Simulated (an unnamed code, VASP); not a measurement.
## InGaAs2 (In0.525Ga0.475As, zinc blende): VASP beside the unnamed code

Aim: how closely do two programs agree when they are given the same cell, functional and k mesh? The cell is invented: As first built, before any earlier steps moved the atoms or strained the cell (in the runner's words): 1x2x2 conventional cells of the InAs type (32 atoms: 8 Ga, 16 As, 8 In); In/Ga share their sites, the best of 600 random draws by like-pair counts in two shells; start lattice by linear mixing of the end members' cells; atoms moved at random by 0.02 A. It may not be a known or stable phase. The cell is taken from a series of runs on this material, whose earlier steps may have relaxed, scaled, displaced or heated it; both programs get it as it stands.

Method: plane waves, with VASP 6.6.1 beside it; HSE06, in the unnamed code.

### Step 1. Starting point

The cell holds 32 atoms: 8 Ga, 16 As and 8 In. Its edges and angles: a = 5.870 Å, b = 11.742 Å, c = 11.742 Å, α = 89.9°, β = 90.0°, γ = 90.0°. It derives from InAs (InAs type, space group 216), repeated 1×2×2. As first built, before any earlier steps moved the atoms or strained the cell (in the runner's words): 1x2x2 conventional cells of the InAs type (32 atoms: 8 Ga, 16 As, 8 In); In/Ga share their sites, the best of 600 random draws by like-pair counts in two shells; start lattice by linear mixing of the end members' cells; atoms moved at random by 0.02 A.

### Step 2. VASP: single point, HSE06

With cell and atoms fixed, the geometry can't cause a difference; cores, projectors, grids and the points listed under the comparison can.

Lines of VASP's logs that name or quote its potential files are left out.

The run reads the wave functions of an earlier VASP run, which isn't shown here.

File INCAR:

```
SYSTEM = InGaAs2
PREC = Accurate
ENCUT = 400
EDIFF = 1E-06
NELM = 100
ISMEAR = -1
SIGMA = 0.01
LREAL = Auto
ALGO = Normal
LHFCALC = .TRUE.
AEXX = 0.25
GGA = PE
HFSCREEN = 0.208
LASPH = .TRUE.
NBANDS = 167
PRECFOCK = Fast
LORBIT = 11
LWAVE = .FALSE.
LCHARG = .FALSE.
ISIF = 2
```

File POSCAR:

```
InGaAs2
1.0
    5.8698500000     -0.0003000000     -0.0002200000
   -0.0005900000     11.7423900000      0.0068200000
   -0.0004400000      0.0068200000     11.7423300000
Ga As In
8 16 8
Direct
    0.4980500000      0.9955900000      0.2547100000
    0.4984100000      0.2499600000      0.0003100000
    0.0004200000      0.9909300000      0.4962000000
    0.0004900000      0.7539000000      0.2592800000
    0.0004300000      0.5089400000      0.5043100000
    0.0005700000      0.7458700000      0.7413500000
    0.4981800000      0.5043400000      0.7459100000
    0.4986300000      0.7499500000      0.5003100000
    0.2504400000      0.1106400000      0.3773000000
    0.2621900000      0.3702600000      0.1206600000
    0.7191400000      0.1231700000      0.1270000000
    0.7702800000      0.3828700000      0.3831100000
    0.2623600000      0.1295100000      0.8799400000
    0.2501500000      0.3893400000      0.6234400000
    0.7702900000      0.1169700000      0.6173700000
    0.7191800000      0.3766400000      0.8735200000
    0.2389400000      0.6325500000      0.3829400000
    0.2502400000      0.8730300000      0.1396700000
    0.7703700000      0.6327400000      0.1332200000
    0.7448200000      0.8734200000      0.3767100000
    0.2505300000      0.6269200000      0.8609800000
    0.2387700000      0.8672600000      0.6176100000
    0.7448600000      0.6264200000      0.6238100000
    0.7702500000      0.8670700000      0.8672600000
    0.9998700000      0.9995200000      0.0049000000
    0.9999300000      0.2452200000      0.2506800000
    0.9999500000      0.2544700000      0.7499600000
    0.5010700000      0.9957600000      0.7460200000
    0.5012400000      0.2500700000      0.5004200000
    0.0000300000      0.5003000000      0.9955800000
    0.5011000000      0.5041000000      0.2544400000
    0.5013800000      0.7500300000      0.0003900000
```

File KPOINTS:

```
Automatic mesh
0
Gamma
2 1 1
0 0 0
```

The projector-augmented-wave data sets are Ga_d, As and In_d (PBE family, release 64).

Command:

```bash
$ export OMP_NUM_THREADS=3
$ mpirun -np 1 vasp_std
```

Numbers of over 12 decimals in the logs are rounded to 6 here.

Log:

```text
[banner, memory and clock lines left out]
running    1 mpi-ranks, on    1 nodes
[...]
Offloading initialized ...    1 GPUs detected
[...]
LDA part: xc-table for (Slater+PW92), standard interpolation
 found WAVECAR, reading the header
 POSCAR, INCAR and KPOINTS ok, starting setup
[...]
reading WAVECAR
 the WAVECAR file was read successfully
 initial charge from wavefunction
 entering main loop
       N       E                     dE             d eps       ncg     rms          rms(c)
DAV:   1    -0.149727795961E+03   -0.14973E+03   -0.11724E+01   960   0.207E+01    0.120E+01
DAV:   2    -0.149975206068E+03   -0.24741E+00   -0.15446E+00   760   0.534E+00    0.942E+00
DAV:   3    -0.149954693906E+03    0.20512E-01   -0.17062E-01   936   0.158E+00    0.752E+00
DAV:   4    -0.149943858449E+03    0.10835E-01   -0.15456E-02   792   0.584E-01    0.497E+00
[...]
DAV:   9    -0.149939205521E+03    0.26965E-04   -0.32045E-05   808   0.235E-02    0.445E-01
DAV:  10    -0.149939200677E+03    0.48444E-05   -0.98016E-06   672   0.130E-02    0.270E-01
DAV:  11    -0.149939201669E+03   -0.99268E-06   -0.38139E-06   616   0.888E-03
   1 F= -.14993920E+03 E0= -.14993920E+03  d E =-.630129E-12
```

Parts of OUTCAR (step 2):

```text
  Total        2.7332753      2.7781036      2.7679486      0.0115962      0.0585098      0.0018872
  in kB        5.4107357      5.4994769      5.4793743      0.0229555      0.1158248      0.0037358
  external PRESSURE =       5.4631956 kB  Pullay stress =       0.0000000 kB

 POSITION                                       TOTAL-FORCE (eV/Angst)
 -----------------------------------------------------------------------------------
      2.92278     11.69219      2.99757        -0.029661     -0.009320      0.006795
      2.92544      2.93498      0.00524        -0.035911     -0.001332     -0.002071
      0.00166     11.63927      5.83330        -0.002099      0.010468      0.009052
      0.00232      8.85436      3.04969        -0.002991     -0.009272     -0.011351
      0.00200      5.97961      5.92525        -0.004978     -0.012130     -0.013099
      0.00258      8.76335      8.71026        -0.005655      0.010047      0.007688
      2.92362      5.92709      8.76205        -0.031860      0.008604     -0.008528
      2.92622      8.80947      5.87981        -0.030957     -0.000483     -0.002617
      1.46981      1.30168      4.43108         0.006595      0.022730     -0.005234
      1.53874      4.34848      1.41930        -0.005617      0.016175      0.011757
      4.22112      1.44696      1.49196         0.028061      0.000982     -0.001206
      4.52103      4.49819      4.50105        -0.016873     -0.013800     -0.007612
      1.53955      1.52668     10.33337        -0.003755     -0.013345     -0.012314
      1.46784      4.57596      7.32324         0.008263     -0.024342      0.007702
[...]
-----------------------------------------------------------------------------------
    total drift:                                0.038881      0.008183      0.018784

  FREE ENERGIE OF THE ION-ELECTRON SYSTEM (eV)
  ---------------------------------------------------
  free  energy   TOTEN  =      -149.9392016693 eV

  energy  without entropy=     -149.9392016693  energy(sigma->0) =     -149.93920167

[... 3 further parts left out ...]
[key lines of the parts left out:]
E-fermi :   4.0762
```

The run ends at a pressure of 0.55 GPa, with forces up to 0.036 eV/Å.

### Step 3. The unnamed code: single point, HSE06

The unnamed code runs on its default PAW (the set named soft_2) files.

The same cell, functional, mesh and smearing now go to the unnamed code, which takes its cutoff from its data sets.

File input.yaml:

```yaml
crystal:
  lattice:
    - [5.86985, -0.0003, -0.00022]
    - [-0.00059, 11.74239, 0.00682]
    - [-0.00044, 0.00682, 11.74233]
  atoms:
    - { symbol: Ga, position: [0.49805, 0.99559, 0.25471] }
    - { symbol: Ga, position: [0.49841, 0.24996, 0.00031] }
    - { symbol: Ga, position: [0.00042, 0.99093, 0.4962] }
    - { symbol: Ga, position: [0.00049, 0.7539, 0.25928] }
    - { symbol: Ga, position: [0.00043, 0.50894, 0.50431] }
    - { symbol: Ga, position: [0.00057, 0.74587, 0.74135] }
    - { symbol: Ga, position: [0.49818, 0.50434, 0.74591] }
    - { symbol: Ga, position: [0.49863, 0.74995, 0.50031] }
    - { symbol: As, position: [0.25044, 0.11064, 0.3773] }
    - { symbol: As, position: [0.26219, 0.37026, 0.12066] }
    - { symbol: As, position: [0.71914, 0.12317, 0.127] }
    - { symbol: As, position: [0.77028, 0.38287, 0.38311] }
    - { symbol: As, position: [0.26236, 0.12951, 0.87994] }
    - { symbol: As, position: [0.25015, 0.38934, 0.62344] }
    - { symbol: As, position: [0.77029, 0.11697, 0.61737] }
    - { symbol: As, position: [0.71918, 0.37664, 0.87352] }
    - { symbol: As, position: [0.23894, 0.63255, 0.38294] }
    - { symbol: As, position: [0.25024, 0.87303, 0.13967] }
    - { symbol: As, position: [0.77037, 0.63274, 0.13322] }
    - { symbol: As, position: [0.74482, 0.87342, 0.37671] }
    - { symbol: As, position: [0.25053, 0.62692, 0.86098] }
    - { symbol: As, position: [0.23877, 0.86726, 0.61761] }
    - { symbol: As, position: [0.74486, 0.62642, 0.62381] }
    - { symbol: As, position: [0.77025, 0.86707, 0.86726] }
    - { symbol: In, position: [0.99987, 0.99952, 0.0049] }
    - { symbol: In, position: [0.99993, 0.24522, 0.25068] }
    - { symbol: In, position: [0.99995, 0.25447, 0.74996] }
    - { symbol: In, position: [0.50107, 0.99576, 0.74602] }
    - { symbol: In, position: [0.50124, 0.25007, 0.50042] }
    - { symbol: In, position: [3.0e-05, 0.5003, 0.99558] }
    - { symbol: In, position: [0.5011, 0.5041, 0.25444] }
    - { symbol: In, position: [0.50138, 0.75003, 0.00039] }
kpoints:
  mp_grid: { grid: [2, 1, 1] }
hamiltonian:
  xc: hse06
scf:
  occupations: { method: fermi_dirac, width: 0.01 }
output:
  forces: true
  eigenvalues: true
  populations: true
  dos:
    method: { smearing: { sigma: 0.1 } }
    de: 0.1
    projected: { site_lists: { As: [As], Ga: [Ga], In: [In] } }
```

Command:

```bash
$ dft run input.yaml --threads 8 --pin off --max-ram 15360MiB --backend cpu --events-out ev --progress --plain --runs-dir out
```

Log:

```text
exact exchange: scf.exx.singularity resolves to wigner_seitz, which cuts the screened interaction at the faces of the exchange supercell's Wigner-Seitz cell, so that each pair interacts once, at the shortest of its separations (the periodic images that this leaves out come, for a point-like exchange hole, to about 0.001 eV on a filled level). The cut falls within the interaction's reach, and what an exchange supercel [...]
Engine: dft, aarch64-unknown-linux-gnu
Pseudopotentials: kind: paw
Pseudopotential: Ga, paw, valence charge 13, recommended cutoff 420 eV (normal), Ga.paw
Pseudopotential: As, paw, valence charge 15, recommended cutoff 420 eV (normal), As.paw
Pseudopotential: In, paw, valence charge 13, recommended cutoff 420 eV (normal), In.paw
Functional definition: HSE06
  parameter a = 0.25
  parameter omega = 0.11/bohr
  exchange = pbe_x - a*pbe_x_sr(omega) + a*exact_x_sr(omega)
  correlation = pbe_c
Crystal: 32 atoms, lattice volume = 809.352 Å³
Basis set: ecut = 420 eV, 15763 PW (Γ), exchange–correlation on 80×160×160 points (8 copies of the dense FFT grid, shifted against one another)
Bands: 269, of which v1, the nominal top of the filled ones, is band 224 counted from 1 (223 counted from 0)
Symmetry: 1 space group operations
Space group: P1 (ITA 1), of the structure as read, at distance tolerance 9.3e-5 Å
k-points: 2
Non-local potential: Ga, projectors of the file, l = 0: 2, l = 1: 2, l = 2: 3, l = 3: 1
Non-local potential: As, projectors of the file, l = 0: 2, l = 1: 2, l = 2: 3, l = 3: 1
Non-local potential: In, projectors of the file, l = 0: 2, l = 1: 2, l = 2: 2, l = 3: 2
PAW form: soft (Blöchl's): semilocal exchange-correlation on the pseudo side does not see the compensation charge
PAW frozen core: Ga, regenerated for the run's functional, and the local potential with it (the file was generated under x = pbe(κ = 0.804, μ = 0.219515), c = pbe(β = 0.066725))
PAW frozen core: As, regenerated for the run's functional, and the local potential with it (the file was generated under x = pbe(κ = 0.804, μ = 0.219515), c = pbe(β = 0.066725))
PAW frozen core: In, regenerated for the run's functional, and the local potential with it (the file was generated under x = pbe(κ = 0.804, μ = 0.219515), c = pbe(β = 0.066725))
PAW one-centre angular grid: Ga, 590 points (default); XC on 64 Gauss nodes
PAW one-centre angular grid: As, 590 points (default); XC on 64 Gauss nodes
PAW one-centre angular grid: In, 590 points (default); XC on 64 Gauss nodes
Initial density: superposition of atomic densities (neutral atoms: chi_scale 0, normalization atom), corrected by the library's trained network
Initial wavefunctions: pseudopotential atomic-orbital guess
Functional: x = pbe(κ = 0.804, μ = 0.219515), c = pbe(β = 0.066725), warm-up for x = pbe(κ = 0.804, μ = 0.219515) + 0.25 (exact − pbe) at short range (hse, ω = 0.207870 Å⁻¹), c = pbe(β = 0.066725); HSE06 as pw.x's `hse` composes it (authors' and Libxc's form: `xc: wpbeh`)
SCF iter   1: F=—  HF=-152751.060231 eV  |F-HF|=—  |Δ(HF+E_count)|=         —  Δρ=1.57e-3  dr2=3.20e-2  ethr=1.77e-3  ⟨swp⟩=17.0  Hψ=2249  notcnv=0
preconditioner: auto → Kerker (q_TF=auto, 2.472 Å⁻¹)  [metal: Δε(μ)=0.017 eV  Ē_g=14.177 eV  σ=0.010 eV  W_gap=0.40  n_scr=224 (ndim 8)  ℏωp=22.2 eV  f_vac=0.096  D(μ)=50.14/eV (n_scr^D=494)]
SCF iter   2: F=—  HF=-152751.059792 eV  |F-HF|=—  |Δ(HF+E_count)|=   4.40e-4  Δρ=6.75e-4  dr2=6.33e-3  ethr=7.15e-6  ⟨swp⟩=15.0  Hψ=1839  notcnv=0  defer=21
SCF iter   3: F=—  HF=-152751.059202 eV  |F-HF|=—  |Δ(HF+E_count)|=   5.90e-4  Δρ=2.67e-4  dr2=1.25e-3  ethr=1.41e-6  ⟨swp⟩=8.5  Hψ=1279  notcnv=0  defer=17
SCF iter   4: F=—  HF=-152751.059181 eV  |F-HF|=—  |Δ(HF+E_count)|=   2.05e-5  Δρ=1.21e-4  dr2=2.44e-4  ethr=2.78e-7  ⟨swp⟩=4.5  Hψ=1212  notcnv=0  defer=19
SCF iter   5: F=—  HF=-152751.059125 eV  |F-HF|=—  |Δ(HF+E_count)|=   5.61e-5  Δρ=5.06e-5  dr2=5.40e-5  ethr=5.44e-8  ⟨swp⟩=8.0  Hψ=1448  notcnv=0  defer=8
[...]
Free energy (F): -152807.274482 eV
Frozen-core exchange: fock
Harris-Foulkes:  -152807.274482 eV  (|F-HF|=6.11e-10)
Internal energy: -152807.274482 eV  (E = F + TS)
E sigma→0 (E₀):  -152807.274482 eV
Fermi energy:    7.968600 eV
--- Per-component energies (eV) ---
  E_band       = -6149.151216
  E_kinetic    = 4514.200130
  E_local      = -58309.456245  (includes V_loc(G=0)·N_el)
  E_nonlocal   = -4380.602114
  E_hartree    = 28902.296840
  E_xc         = -2829.218802
  E_vxc        = -2018.327390  (∫ρ·V_xc dr)
  E_exx        = -1623.949409  (= α·E_x^exact, valence–valence)
  E_paw        = -77676.784722  (= ΣΔE_a)
  E_vpaw       = -511.655980  (= ΣTr[D̂ρ^β])
  E_aug_tail   = -0.000653  (compensation charges beyond the density's cutoff)
  E_ewald      = -41396.583406
  E_core_change = -7.176104  (= ΣΔE_core)
  E_smearing   = -0.000000  (= −TS)
  E_closure    = 0.000003  (closes the sum)
  Σ components = -152807.274482   (vs F -152807.274482, Δ=0.00e0)
--- Forces (eV/Å), atoms counted from 1 ---
  atom   1  Ga    -0.02381019    -0.00868555     0.00671035
  atom   2  Ga    -0.03002851    -0.00120810    -0.00106022
  atom   3  Ga    -0.00080556     0.00919413     0.00976611
  atom   4  Ga    -0.00177770    -0.00931388    -0.00898459
  atom   5  Ga    -0.00346236    -0.01057801    -0.01202775
  atom   6  Ga    -0.00407618     0.00995611     0.00696041
  atom   7  Ga    -0.02595149     0.00803744    -0.00717353
  atom   8  Ga    -0.02670983    -0.00066621    -0.00161203
  atom   9  As     0.00442785     0.01907699    -0.00195987
  atom  10  As    -0.00517591     0.01231306     0.00997990
  atom  11  As     0.02974032     0.00001626     0.00048869
  atom  12  As    -0.01744124    -0.01535769    -0.01017412
  atom  13  As    -0.00542535    -0.00936266    -0.00999577
  atom  14  As     0.00798388    -0.02233533     0.00222686
  atom  15  As    -0.01832809     0.01756312     0.01422105
  atom  16  As     0.02966615    -0.00008325     0.00102564
  atom  17  As     0.01969503    -0.00630310    -0.00741776
  atom  18  As     0.00690135     0.00173317    -0.01931794
  atom  19  As    -0.01904073    -0.01175952    -0.01733497
  atom  20  As    -0.00125955    -0.00218729     0.00454830
  atom  21  As     0.00550969    -0.00351684     0.02165546
  atom  22  As     0.02084336     0.00930391     0.00791788
  atom  23  As     0.00024895     0.00340105    -0.00252215
  atom  24  As    -0.01845997     0.01339046     0.01899263
  atom  25  In    -0.00048445    -0.00928373    -0.01042077
  atom  26  In    -0.00092295     0.01066321     0.01068272
  atom  27  In    -0.00080489    -0.00798702    -0.01101513
  atom  28  In     0.02236392    -0.00564525    -0.00273302
  atom  29  In     0.01784027    -0.00145059    -0.00366682
  atom  30  In    -0.00092549     0.00985265     0.01057510
  atom  31  In     0.02212892     0.00309850     0.00414171
  atom  32  In     0.01750809    -0.00185533    -0.00247185
  max |Σ_I F_I| component: 3.27e-5 eV/Å
--- Band table (eV) ---
  k-point 0: bands = [... 220 lower, 6.4004, 7.5159, 7.5178, 7.5525, 8.3842, 9.5695, 9.5907, 9.6388, ... 41 higher]
  k-point 1: bands = [... 220 lower, 6.5362, 6.6119, 6.6188, 6.6336, 9.1050, 9.1693, 9.1971, 9.2202, ... 41 higher]
--- Löwdin populations: 32 sites ---
  site symbol       q [e]
     0     Ga     12.8690
     1     Ga     12.8668
     2     Ga     12.8687
     3     Ga     12.8688
     4     Ga     12.8688
     5     Ga     12.8688
     6     Ga     12.8690
     7     Ga     12.8688
     8     As     15.2009
     9     As     15.2623
    10     As     15.2081
    11     As     15.2670
    12     As     15.2624
    13     As     15.2009
    14     As     15.2670
    15     As     15.2081
    16     As     15.1389
    17     As     15.2009
    18     As     15.2670
    19     As     15.0835
    20     As     15.2009
    21     As     15.1389
    22     As     15.0835
    23     As     15.2670
    24     In     12.6472
    25     In     12.6471
    26     In     12.6472
    27     In     12.6442
    28     In     12.6425
    29     In     12.6471
    30     In     12.6441
    31     In     12.6425
  spilling = 0.001410 (of n_electrons = 448.000000)
```

Elapsed: 3.8 min, on 8 threads of Arm Neoverse V2, shared host; peak memory 7 GiB.

### Step 4. Comparison

Known differences besides the potentials themselves: exact exchange at q = 0 is treated differently, which shows on coarse meshes; VASP keeps PBE cores, the unnamed code makes them for the functional; the data sets hold 448 valence electrons in the unnamed code (on its default PAW (the set named soft_2) files) and 288 in VASP; the cutoff is 420 eV in the unnamed code and 400 eV in VASP (PREC = Accurate, projectors in real space); VASP takes a coarser grid for exact exchange (PRECFOCK = Fast). Total energies have different zeros and are not compared.

Compared:

| quantity | unnamed code | VASP | difference |
| --- | --- | --- | --- |
| gap on the k mesh (eV) | 0.832 | 0.832 | 0.000 |

The largest component of a force difference here is 7 meV/Å. A gap on the mesh is an upper bound, since the band edges may lie between its points.

### Step 5. Summary of results

```json
{
 "difference in gap on the k mesh (single point, HSE06)": "-8.0e-5 eV"
}
```

**Reading.** The difference in gap on the k mesh is -8.0e-5 eV (single point, HSE06), within the 0.08 eV picked in this series as the mark of a large difference. The data sets hold unlike numbers of valence electrons (448 in the unnamed code and 288 in VASP), so part of the differences may come from the potentials. Such differences can come from data sets, numerical settings and the points named under the comparisons, not from the functional's error against experiment.

[Lines on the potential files, build, host, timing and source positions are cut from VASP's logs without a mark.]

[Logs are printed without paths, hosts, clocks, repeated set-up lines and the standing remarks that a program may print on its own settings, such as how far it seeks lower states.]

[Hosts, paths, dates, database ids (printed as entryN), source tags and the programs' standing remarks are cut or masked in the printed files.]

[VASP runs that did not converge can be left out without a line of their own.]
